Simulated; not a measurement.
The system is SiO2.

```
Si O
1.0
    -5.10850    3.97895    2.47825
     5.10850   -3.97895    2.47825
     5.10850    3.97895   -2.47825
Si O
4 8
Direct
  0.14340 0.89817 0.04157
  0.85660 0.10183 0.95843
  0.14340 0.60183 0.74523
  0.85660 0.39817 0.25477
  0.90569 0.90569 0.00000
  0.90569 0.40569 0.50000
  0.03390 0.70843 0.82547
  0.88296 0.20843 0.17453
  0.12464 0.73590 0.23008
  0.50582 0.89456 0.76992
  0.12464 0.39456 0.88874
  0.50582 0.23590 0.11126
```

```yaml
Program: an electronic-structure code
Task: relaxation of cell and atoms
Functional: r2SCAN
Dispersion: D3(BJ)
Potentials_or_basis: built-in PAW
Cutoff: "500 eV (not typed: the program's choice for these potentials)"
k_mesh: 6 × 6 × 6
Occupations: fermi-dirac, width 0.05 eV
Spin: no spin polarisation
```

At the start: volume 16.79 Å³/atom.

Where does the relaxation end?

It ends after 9 steps and the volume is 17.57 Å³/atom (+4.6 %); space group Ima2 (No. 46, to 0.05 Å).

Step by step:
```tsv
step	energy change (eV)	largest force (eV/Å)	volume (Å³)
1	0.0000	0.3971	201.50
2	-0.0182	0.3062	201.15
3	-0.0509	0.0947	202.25
4	-0.0752	0.1461	208.51
5	-0.0794	0.0345	209.72
6	-0.0798	0.0087	210.49
7	-0.0798	0.0122	210.88
8	-0.0798	0.0063	210.79
9	-0.0817	0.0064	210.79
```

Final structure:
```yaml
crystal:
  lattice:
    - [-4.93075, 4.22937, 2.52695]
    - [4.93075, -4.22937, 2.52695]
    - [4.93075, 4.22937, -2.52695]
  atoms:
    - { symbol: Si, position: [0.14892, 0.90660, 0.05616] }
    - { symbol: Si, position: [0.85044, 0.09276, 0.94384] }
    - { symbol: Si, position: [0.14892, 0.59276, 0.74232] }
    - { symbol: Si, position: [0.85044, 0.40660, 0.25768] }
    - { symbol: O, position: [0.92972, 0.92972, 0.00000] }
    - { symbol: O, position: [0.92972, 0.42972, 0.50000] }
    - { symbol: O, position: [0.06955, 0.72227, 0.84728] }
    - { symbol: O, position: [0.87499, 0.22227, 0.15272] }
    - { symbol: O, position: [0.08848, 0.73556, 0.23082] }
    - { symbol: O, position: [0.50474, 0.85766, 0.76918] }
    - { symbol: O, position: [0.08848, 0.35766, 0.85292] }
    - { symbol: O, position: [0.50474, 0.23556, 0.14708] }
```

Caveat: the plane-wave basis is chosen anew once the cell has moved, so the energies of steps on either side of that aren't comparable; the PAW data sets come from PBE, with cores solved anew for the run's functional, which leaves a small shift of forces and pressure; the dispersion damping was fitted for another functional or another form of the correction.

A run of the r2SCAN+D3(BJ) cell relaxation behind this (12 atoms in its input) took 3.8 min of wall time on 4 threads of Arm Neoverse V2, with a peak memory of 1.3 GiB. Command: `dft run input.yaml --threads 4 --pin off --max-ram 11264MiB --backend cpu --events-out ev --progress --plain --runs-dir out`. The host was shared, and the program was a development build.
